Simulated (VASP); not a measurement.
The system is TlF.

```
Tl F
1.0
     0.00000    2.74750    3.04000
     2.59000    0.00000    3.04000
     2.59000    2.74750    0.00000
Tl F
1 1
Direct
  0.00000 0.00000 0.00000
  0.50000 0.50000 0.50000
```

* Program: VASP 6.6.1
* Task: relaxation of cell and atoms
* Functional: BLYP
* Potentials or basis: VASP PAW PBE potentials, release 64 (Tl_d, F)
* Cutoff: 600 eV
* k mesh: 8 × 8 × 8
* Occupations: fermi-dirac, width 0.05 eV
* Spin: no spin polarisation

At the start: pressure 5.9 GPa; volume 21.63 Å³/atom.

Q: Where does the relaxation end?

A: Over 15 steps the energy falls by 76.2 meV/atom and the volume is 24.22 Å³/atom (+12.0 %); space group Fm-3m (No. 225, to 0.05 Å).

Step by step:
```
step  energy change (eV)  largest force (eV/Å)  pressure (GPa)  volume (Å³)
   1              0.0000                0.0000            5.88        43.27
   2             -0.1339                0.0000            0.57        48.39
   3             -0.1383                0.0000           -0.69        50.38
   4             -0.1389                0.0000           -0.41        49.86
   5             -0.1389                0.0000           -0.32        49.72
   6             -0.1423                0.0000           -0.20        49.38
   7             -0.1495                0.0000            0.15        48.32
   8             -0.1384                0.0000            1.53        46.15
   9             -0.1505                0.0000            0.40        47.88
  10             -0.1522                0.0000           -0.04        48.44
  11             -0.1523                0.0000           -0.06        48.52
  12             -0.1522                0.0000           -0.15        48.67
  13             -0.1523                0.0000           -0.11        48.55
  14             -0.1523                0.0000           -0.07        48.54
  15             -0.1524                0.0000           -0.05        48.45
```

Final structure:
```
Tl F
1.0
     0.00000    2.88736    2.90331
     2.88955    0.00000    2.90331
     2.88955    2.88736    0.00000
Tl F
1 1
Direct
  0.00000 0.00000 0.00000
  0.50000 0.50000 0.50000
```

Caveat: the PAW data sets were made with another functional, which shifts forces and pressure a little.

The BLYP cell relaxation behind this (2 atoms in its input) took 4.9 min (wall time) on one MPI rank of Intel Xeon 6975P-C (Granite Rapids). Command: `mpirun -np 1 vasp_std > vasp.out`. The host was shared with other jobs.
